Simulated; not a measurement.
Method: DFT PBE, scalar-relativistic, plane waves, PAW. Settings: cutoff 420 eV, Γ-centred meshes spaced at most about 0.3 Å⁻¹ (2π included), Gaussian smearing. No spin polarisation.

Each guess is relaxed in cell and atoms at zero pressure, on a coarse mesh first where it starts far from rest and then on a converged one. The steps can't lower the symmetry of the start, but it can rise. Energies are static (0 K, no zero-point motion).

This guess for KCl isn't its lowest structure:

```
CELL_PARAMETERS angstrom
0.00000 3.35182 3.35182
3.35182 0.00000 3.35182
3.35182 3.35182 0.00000
ATOMIC_POSITIONS crystal
K 0.75000 0.75000 0.75000
Cl 0.50000 0.50000 0.50000
```

Q: Where does the relaxation end?

A: F-43m at 37.7 Å³/atom → F-43m (zinc blende type) at 44.2 Å³/atom. Conventional cell: a = 7.070 Å. Around K lie 4 Cl at 3.06 Å; Cl is surrounded by 4 K at 3.06 Å.

```
K Cl
1.0
     0.00000    3.53491    3.53491
     3.53491    0.00000    3.53491
     3.53491    3.53491    0.00000
K Cl
1 1
Direct
  0.75000 0.75000 0.75000
  0.50000 0.50000 0.50000
```

Q: How far does this end lie above the lowest form of KCl relaxed in the same way, and what is that form?

A: It lies 95 meV/atom above the lowest of the 5 forms computed, a structure that the Crystallography Open Database (COD) lists, of the rock salt type. Space group Fm-3m (No. 225), cubic, a = 6.378 Å. K has 6 Cl at 3.19 Å; around Cl lie 6 K at 3.19 Å. That form has 32.4 Å³/atom and a gap of 5.05 eV on its mesh; the guess's end has 4.73 eV. Counting Cl atoms around K (those within 1.25 times the shortest such distance or 1.15 times the sum of covalent radii), the guess's end has K 4 and the lowest form has K 6. Shaken at random and relaxed again, the guess's end came back.

Kohn–Sham gaps at this level usually fall short of measured ones. Some types were kept out of the candidates beforehand, so the set may lack a known form.
